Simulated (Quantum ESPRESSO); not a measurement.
This Quantum ESPRESSO 7.5 run on Zr2Al needs a look.

Contents of pw.in:

```
&CONTROL
  calculation = 'scf'
  prefix = 'pwscf'
  outdir = './tmp'
  pseudo_dir = './pseudo'
  tprnfor = .true.
  tstress = .true.
  disk_io = 'low'
/
&SYSTEM
  ibrav = 0
  nat = 6
  ntyp = 2
  ecutwfc = 66
  nbnd = 37
  input_dft = 'rvv10'
  occupations = 'smearing'
  smearing = 'mv'
/
&ELECTRONS
  conv_thr = 1.2d-09
  electron_maxstep = 80
  mixing_beta = 0.5
/
ATOMIC_SPECIES
Zr    91.2240 Zr.upf
Al    26.9815 Al.upf
CELL_PARAMETERS angstrom
   4.8997767800    0.0000000000    0.0000000000
  -2.4498883900    4.2433311600    0.0000000000
   0.0000000000    0.0000000000    5.9356559500
ATOMIC_POSITIONS crystal
Zr     0.0054522400    0.0087434100    0.9408592000
Zr     0.0394949200    0.0167027000    0.4871279600
Zr     0.3522071200    0.7671031900    0.7900713500
Zr     0.5499731800    0.2015866000    0.1797829300
Al     0.2989910900    0.6491421000    0.3391163700
Al     0.7538814400    0.3567220000    0.7630421900
K_POINTS automatic
3 3 3 0 0 0
```

Potentials or basis: PseudoDojo 0.4.1 SR PBEsol standard.

Command:

```bash
$ OMP_NUM_THREADS=1 pw.x -in pw.in > pw.out
```

pw.out:

```text
This program is part of the open-source Quantum ESPRESSO suite
     for quantum simulation of materials; please cite
         "P. Giannozzi et al., J. Phys.:Condens. Matter 21 395502 (2009);
         "P. Giannozzi et al., J. Phys.:Condens. Matter 29 465901 (2017);
         "P. Giannozzi et al., J. Chem. Phys. 152 154105 (2020);
     in publications or presentations arising from this work. More details at

 %%%%%%%%%%%%%%%%%%%%%%%%%%%%%%%%%%%%%%%%%%%%%%%%%%%%%%%%%%%%%%%%%%%%%%%%%%%%%%
     Error in routine  set_occupations (1):
      smearing requires a value for gaussian broadening (degauss)
 %%%%%%%%%%%%%%%%%%%%%%%%%%%%%%%%%%%%%%%%%%%%%%%%%%%%%%%%%%%%%%%%%%%%%%%%%%%%%%

     stopping ...
```

Problem. Diagnose the run.

Solution. The input was rejected before any iteration. The input holds a flaw that was put in on purpose: smearing without a width (occupations = smearing; degauss = left out).

The Quantum ESPRESSO run behind this (6 atoms in its input) lasted 0.01 s of wall time on one thread of Intel Xeon 6975P-C (Granite Rapids). The host was shared with other jobs, which can slow a run.
